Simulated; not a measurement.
# NiTe2 (P-3m1): zero-pressure volume and bulk modulus with PBEsol

The task here is to estimate one member of a computed series from the others.

The COD entry's cell or inner coordinates are ideal or old and differ from later refinements, so a difference from it is no clean test against experiment.

Method: DFT PBEsol, scalar-relativistic, plane waves, PAW.

1 further run of the same task is left out (set aside as unsound or not needed). Runs told in other sessions of the task aren't counted.

## Starting point

Symmetry: P-3m1, No. 164, trigonal system. Conventional cell: a = 3.877 Å, b = 3.877 Å, c = 5.253 Å, α = 90.00°, β = 90.00°, γ = 120.00°. Ni (site symmetry -3m) has 6 Te at 2.59 Å in its first shell of neighbours. Around Te (site symmetry 3m) lie 3 Ni at 2.59 Å.

Coordinates:

```
Ni Te
1.0
     3.87726    0.00000    0.00000
    -1.93863    3.35781    0.00000
     0.00000    0.00000    5.25266
Ni Te
1 2
Cartesian
  0.0000 0.0000 0.0000
  0.0000 2.2385 1.3066
  1.9386 1.1193 3.9461
```

At PBE, an earlier run found 1.10 GPa for this cell of 22.795 Å³/atom (8×8×4 mesh), metallic, no moment left.

The first run:

Input file input.yaml:

```yaml
crystal:
  lattice:
    - [3.8772597607, 0.0, 0.0]
    - [-1.9386298804, 3.3578054499, 0.0]
    - [0.0, 0.0, 5.2526583465]
  atoms:
    - { symbol: Ni, position: [0.0, 0.0, 0.0], spin: 0.05 }
    - { symbol: Te, position: [0.3333333333, 0.6666666667, 0.2487454865] }
    - { symbol: Te, position: [0.6666666667, 0.3333333333, 0.7512545135] }
basis:
  ecutwfc: 420
  ecutrho_ratio: 4
kpoints:
  mp_grid: { grid: [8, 8, 4] }
hamiltonian:
  xc: pbesol
scf:
  occupations: { method: gaussian, width: 0.05 }
output:
  forces: true
  stress: true
  eigenvalues: true
  populations: true
magnetization:
  spin_polarized: true
relax:
  f_tol: 0.02
  max_steps: 40
  cell: { stress_tol: 0.2, fix: [volume] }
checkpoint:
  read: start.run
  write: ck
  compress: false
  write_wavefunctions: false
  write_every: 100000
```

start.run holds the state of a PBE run on this cell.

Launch:

```bash
$ dft run input.yaml --threads 4 --pin off --max-ram 8192MiB --backend cpu --events-out ev --progress --plain --runs-dir out
```

Among the steps run: At the given cell; Stepping to 22.504 Å³/atom; Stepping to 21.626 Å³/atom; Stepping to 21.803 Å³/atom; Stepping to 21.745 Å³/atom; Volume × 0.98 of the new zero; Volume × 1.02 of the new zero; Volume × 0.96 of the new zero; Volume × 1.04 of the new zero.

One table of the session follows, with a row left open; its other results are not shown here.

It belongs to the step «Energy and pressure against volume». 

| volume (Å³/atom) | energy (meV/atom) | pressure (GPa) |
| --- | --- | --- |
| 20.876 | 7.97 | 3.22 |
| 21.311 | ? | ? |
| 21.745 | 0.00 | -0.04 |
| 22.180 | 1.88 | -1.14 |
| 22.615 | 5.79 | -1.51 |

**Question.** Estimate the row for volume (Å³/atom) = 21.311.

Worked estimate for «energy (meV/atom)». A straight line through the neighbours (20.876, 7.97) and (21.745, 0.00) gives 7.97 + (0.00 − 7.97) × (21.311 − 20.876) / (21.745 − 20.876) = 3.98; a parabola fitted to 3 rows on both sides gives 2.03.

**Answer.** energy (meV/atom): 1.76; pressure (GPa): 1.46. In «energy (meV/atom)» the line misses by +2.22 and the parabola by +0.27.

Caveats from the session: Warnings in the runs' records: seeded moment not kept.

Wall-clock times with 3 atoms in the input, where recorded: PBE fixed-volume relaxation, 9.5 s; PBEsol fixed-volume relaxation (9 runs), 11 to 20 s each. They ran on 4 threads of Arm Neoverse V1. Each time covers all that its run computed. The hosts were shared with other jobs. The program was a development build.
